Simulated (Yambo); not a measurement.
# BeSe (F-43m) in Yambo: a series of runs, part 2 of 2

Yambo 5.3.0.

## (4) Optical spectrum by the Bethe-Salpeter equation, PBEsol (cell stretched)

bse2.in reads:

```
optics
bse
bss
rim_cut
em1s
RandQpts= 1000000
RandGvec= 50 RL
Chimod= "HARTREE"
% BndsRnXs
 1 | 35 |
%
NGsBlkXs= 5 Ry
% LongDrXs
 1 | 0 | 0 |
%
BSKmod= "SEX"
BSEmod= "retarded"
BSSmod= "d"
% BSEQptR
 1 | 1 |
%
% BSEBands
 9 | 12 |
%
BSENGexx= 20 Ry
BSENGBlk= 5 Ry
% BEnRange
 0 | 20 | eV
%
% BDmRange
 0.1 | 0.1 | eV
%
BEnSteps= 200
% BLongDir
 1 | 0 | 0 |
%
BSEprop= "abs"
WRbsWF
% KfnQP_E
 1.85 | 1.0 | 1.0 |
%
```

scf.in reads:

```
&CONTROL
  calculation = 'scf'
  prefix = 'pwscf'
  outdir = './tmp'
  pseudo_dir = './pseudo'
/
&SYSTEM
  ibrav = 0
  nat = 2
  ntyp = 2
  ecutwfc = 88
  nbnd = 16
  occupations = 'smearing'
  smearing = 'fd'
  degauss = 0.00367493
  force_symmorphic = .true.
/
&ELECTRONS
  conv_thr = 4d-10
  electron_maxstep = 120
  mixing_beta = 0.5
/
ATOMIC_SPECIES
Se    78.9710 Se.upf
Be     9.0122 Be.upf
CELL_PARAMETERS angstrom
   0.0000000000    2.6008734149    2.6008734149
   2.6008734149    0.0000000000    2.6008734149
   2.6008734149    2.6008734149    0.0000000000
ATOMIC_POSITIONS crystal
Se     0.7500000000    0.7500000000    0.7500000000
Be     0.0000000000    0.0000000000    0.0000000000
K_POINTS automatic
10 10 10 0 0 0
```

nscf.in reads:

```
&CONTROL
  calculation = 'nscf'
  prefix = 'pwscf'
  outdir = './tmp'
  pseudo_dir = './pseudo'
/
&SYSTEM
  ibrav = 0
  nat = 2
  ntyp = 2
  ecutwfc = 88
  nbnd = 160
  occupations = 'fixed'
  force_symmorphic = .true.
/
&ELECTRONS
  conv_thr = 1d-08
  diago_full_acc = .true.
  diago_thr_init = 1d-06
/
ATOMIC_SPECIES
Se    78.9710 Se.upf
Be     9.0122 Be.upf
CELL_PARAMETERS angstrom
   0.0000000000    2.6008734149    2.6008734149
   2.6008734149    0.0000000000    2.6008734149
   2.6008734149    2.6008734149    0.0000000000
ATOMIC_POSITIONS crystal
Se     0.7500000000    0.7500000000    0.7500000000
Be     0.0000000000    0.0000000000    0.0000000000
K_POINTS automatic
4 4 4 0 0 0
```

Potentials or basis: PseudoDojo 0.4.1 SR PBEsol standard.

On the command line:

```
$ OMP_NUM_THREADS=1 pw.x -in scf.in > scf.out
$ OMP_NUM_THREADS=1 pw.x -in nscf.in > nscf.out
$ cd tmp/pwscf.save; p2y; mv SAVE ../..; cd ../..
$ OMP_NUM_THREADS=1 yambo
$ mkdir -p bse2; ln -s $PWD/g0w00/ndb.RIM bse2/
$ OMP_NUM_THREADS=1 yambo -F bse2.in -J bse2 -C bse2_out
$ OMP_NUM_THREADS=1 ypp -J bse2 -C bse2_out -e s -b 1
```

Yambo's report:

```text
[... sections 02.01 to 02.04 as in the set-up run ...]

  [02.05] Energies & Occupations
  ==============================

  [X] === General ===
  [X] Electronic Temperature                        :  0.000000  0.000000 [eV K]
  [X] Bosonic    Temperature                        :  0.000000  0.000000 [eV K]
  [X] Finite Temperature mode                       : no
  [X] El. density                                   :  0.56838E+24 [cm-3]
  [X] Fermi Level                                   :  6.993693 [eV]

  [X] === Gaps and Widths ===
  [X] Conduction Band Min                           :  2.559638 [eV]
  [X] Valence Band Max                              :  0.000000 [eV]
  [X] Filled Bands                                  :  10
  [X] Empty Bands                                   :   11  160
  [X] Direct Gap                                    :  3.984357 [eV]
  [X] Direct Gap localized at k                     :  1
[... 281 lines left out ...]
    [K] Bands                                        :   9  12
    [K] Exchange                                     : yes [res]
    [K] Correlation                                  : yes [res]
    [K] Kernel`s coupling                            : no
    [K] Exchange                                     : no [cpl]
    [K] Correlation                                  : no [cpl]
    [K] W interaction is bare                        : no
    [K] ALDA kernel in R-space                       : no
    [K] RL vectors                                   :   387 [exchange]
    [K] RL vectors                                   :   65 [correlation]
    [K] E/h energy range                             : -1.000000 -1.000000 [eV]
    [K] Coupling range                               :  100.0000  100.0000 [o/o]
    [W] Interaction is diagonal                      : no
    [W] Matrix size                                  :   65
    [W] Bands                                        :    1   35
    [W] e/h energy range                             : -1.000000 -1.000000 [eV]
    [W] Poles                                        :  100.0000 [o/o]
    [W] RL vectors in the sum                        :   4111
    [W] [r,Vnl] included                             : yes
    [W] Field direction                              :  0.100000E-4   0.00000      0.00000
    [W] Coulomb Cutoff                               : none
    [W] Hxc Kernel                                   : HARTREE
    [RIM] RL components                              :   51 [col]
    [RIM] Random points                              :  1000000 [col]
    [SOC] Perturbative SOC                           : no
    [K] Kernel long-range exchange                   : BAR
    [BSS] Eigenstates included                       : yes
    [BSS] Field direction                            :  0.100000E-4   0.00000      0.00000
    [BSS] Eigenstates computed                       :  256
    [BSS] Number of BSE matrices                     :  1
```

o-bse2.eps_q1_diago_bse:

```text
# Absorption @ Q(1):   1.00000000      0.00000000      0.00000000    [q->0 direction]
#
[... 52 lines left out ...]
#
        0.000000           0.000000           5.790297           0.000000           5.201359
        0.100503           0.002242           5.791422           0.001500           5.202112
        0.201005           0.004491           5.794801           0.003004           5.204374
        0.301508           0.006753           5.800444           0.004515           5.208149
        0.402010           0.009035           5.808368           0.006036           5.213445
        0.502513           0.011345           5.818597           0.007570           5.220276
[... 192 lines left out ...]
        19.89950           0.007594           0.350916           0.009334           0.233784
        20.00000           0.007455           0.358477           0.009154           0.243072
#
```

It took 1.8 min on 1 thread of Arm Neoverse V2, shared host; peak memory 0.3 GiB.

Results:

- Band gap on the k mesh, mean-field level: 2.56 eV, indirect (least direct gap 3.98 eV)
- Exciton binding energy: 0.40 eV
- Lowest exciton energy: 5.43 eV
- Lowest bright exciton energy: 5.43 eV

Dielectric function (along the field direction of the input):
| energy (eV) | real part | imaginary part |
| --- | --- | --- |
| 0.30 | 5.80 | 0.01 |
| 0.90 | 5.88 | 0.02 |
| 1.61 | 6.10 | 0.04 |
| 2.31 | 6.48 | 0.07 |
| 3.02 | 7.10 | 0.11 |
| 3.62 | 7.96 | 0.18 |
| 4.32 | 9.74 | 0.36 |
| 5.03 | 14.22 | 1.26 |
| 5.73 | 18.79 | 4.55 |
| 6.33 | -21.92 | 28.55 |
| 7.04 | 1.76 | 7.22 |
| 7.74 | -9.34 | 4.49 |
| 8.44 | -7.15 | 4.49 |
| 9.05 | -5.25 | 0.77 |
| 9.75 | -4.16 | 1.06 |
| 10.45 | -2.47 | 0.74 |
| 11.16 | -0.97 | 1.87 |
| 11.76 | -2.67 | 0.52 |
| 12.46 | -1.44 | 0.09 |
| 13.17 | -0.96 | 0.05 |
| 13.87 | -0.65 | 0.04 |
| 14.47 | -0.46 | 0.03 |
| 15.18 | -0.28 | 0.02 |
| 15.88 | -0.13 | 0.02 |
| 16.58 | -0.01 | 0.02 |
| 17.19 | 0.08 | 0.01 |
| 17.89 | 0.16 | 0.01 |
| 18.59 | 0.24 | 0.01 |
| 19.30 | 0.30 | 0.01 |
| 20.00 | 0.36 | 0.01 |

Lowest exciton energies (eV): 5.43, 5.43, 6.18, 6.21, 6.21, 6.26, 6.28, 6.29

Excitons:
```
energy (eV)  strength (relative to the strongest)
      5.431                                  0.29
      5.434                                 0.033
      6.180                                     1
      6.210                                  0.55
      6.214                                  0.58
      6.260                                 0.017
      6.281                                0.0033
      6.293                               0.00022
      6.319                               0.00087
      6.325                                0.0015
      6.391                                 1e-06
      6.392                                0.0037
```

Caveat: the k mesh is coarse (spacing up to 0.52 Å⁻¹), so the values aren't converged; the scissor is the correction of the direct gap in an earlier G0W0 run on the same states; exciton energies and binding change strongly with the k mesh and aren't converged on this one; spectra need much finer meshes, so this one isn't converged.
